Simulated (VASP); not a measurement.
A calculation with VASP 6.6.1 of GaIr (native input, structure from a POSCAR):

File INCAR:

```
SYSTEM = GaIr
ALGO = Normal ; EDIFF = 1E-7
ENCUT = 550 ; GGA = RP
ISIF = 2 ; ISMEAR = 0
LASPH = .TRUE. ; LCHARG = .FALSE.
LREAL = .FALSE. ; LWAVE = .FALSE.
NBANDS = 22 ; NELM = 60
PREC = Accurate ; SIGMA = 0.1
```

Contents of KPOINTS:

```
k-points
0
G
  9 9 9
  0 0 0
```

POSCAR

```
GaIr
1.0
    3.0040000000      0.0000000000      0.0000000000
    0.0000000000      3.0040000000      0.0000000000
    0.0000000000      0.0000000000      3.0040000000
Ir Ga
1 1
Direct
    0.5000000000      0.5000000000      0.5000000000
    0.0000000000      0.0000000000      0.0000000000
```

Potentials or basis: VASP PAW PBE potentials, release 64 (Ir_sv_GW, Ga_d_GW).

Launch:

```sh
$ cat potpaw_PBE.64/Ir_sv_GW/POTCAR potpaw_PBE.64/Ga_d_GW/POTCAR > POTCAR
$ mpirun -np 1 vasp_std > vasp.out
```

Question: Write the same calculation in another form: ASE script, Cartesian positions.

Answer: As run:

File run.py:

```python
from ase.calculators.vasp import Vasp
from ase.dft.bandgap import bandgap
from ase.io import read

atoms = read('GaIr.xyz')
calc = Vasp(
    directory='calc',
    xc='rpbe',
    pp='PBE',
    setups='gw',
    prec='Accurate',
    encut=550,
    ediff=1e-07,
    ismear=0,
    sigma=0.1,
    lreal=False,
    lasph=True,
    nelm=60,
    algo='Fast',
    isif=2,
    lwave=False,
    lcharg=False,
    kpts=[9, 9, 9],
    gamma=True,
)
atoms.calc = calc

print('energy (eV):', atoms.get_potential_energy())
print('free energy (eV):', atoms.get_potential_energy(force_consistent=True))
print('forces (eV/A):')
print(atoms.get_forces())
print('stress (eV/A^3, Voigt):', atoms.get_stress())
print('Fermi level (eV):', calc.get_fermi_level())
gap, top, bottom = bandgap(calc)
print('band gap (eV):', gap, 'from (spin, k, band)', top, 'to', bottom)
```

GaIr.xyz

```xyz
2
Lattice="3.0040000000 0.0000000000 0.0000000000 0.0000000000 3.0040000000 0.0000000000 0.0000000000 0.0000000000 3.0040000000" Properties=species:S:1:pos:R:3 pbc="T T T"
Ir     1.5020000000      1.5020000000      1.5020000000
Ga     0.0000000000      0.0000000000      0.0000000000
```

Potentials or basis: VASP PAW PBE potentials, release 64 (Ir_sv_GW, Ga_d_GW).

Command:

```bash
$ python run.py
```

Both were run:

|  | native input, structure from a POSCAR | ASE script, Cartesian positions |
| --- | --- | --- |
| Pressure | 15.5 GPa | 15.5 GPa |
| Band gap on the k mesh | none (metal or under the smearing width) | none (metal or under the smearing width) |

Keys that steer only the numerical path or the files written may differ.

Caveat: so large a pressure means that the cell lies far from this level's equilibrium, or that cutoff or potentials fall short; the potentials were made for another functional, which shifts forces and pressure.

Of two timed runs behind this (RPBE single point; inputs of 2 atoms), the shorter took 28 s of wall time and the longer 47 s, on one MPI rank of AMD EPYC 7R13 (Zen 3). The hosts were shared with other jobs, which can slow a run.
